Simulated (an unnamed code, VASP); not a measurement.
## One calculation of SnS, two programs

```xyz
2
Lattice="0.0000 2.8841 2.8841 2.8841 0.0000 2.8841 2.8841 2.8841 0.0000" Properties=species:S:1:pos:R:3 pbc="T T T"
Sn    2.8841    2.8841    2.8841
S     0.0000    0.0000    0.0000
```

Measurements of this composition are mostly on another form, of space group No. 62.

Alike in both runs: task single point; functional PBE; dispersion D3(BJ); k mesh 8 × 8 × 8; occupations gaussian, width 0.02 eV; no spin polarisation.

```csv
,VASP,unnamed code
version,VASP 6.6.1,unnamed code
potentials or method,"VASP PAW PBE potentials, release 64 (Sn_d, S)","scalar-relativistic, plane waves, PAW"
plane-wave cutoff (eV),520,420
valence electrons in the cell,20,20
```

```tsv
	VASP	unnamed code	unnamed code less VASP
gap on the k mesh at the Fermi level (eV)	0.66	0.66	0.000
least direct gap on the mesh (eV)	0.71	0.72	+0.002
pressure (GPa)	-0.1	0.0	+0.04
dispersion energy (meV/atom)	-341.6	-341.7	-0.08
```

Caveats: spin-orbit coupling is left out, which moves the levels of the heavy elements. A k mesh can miss the band edges.
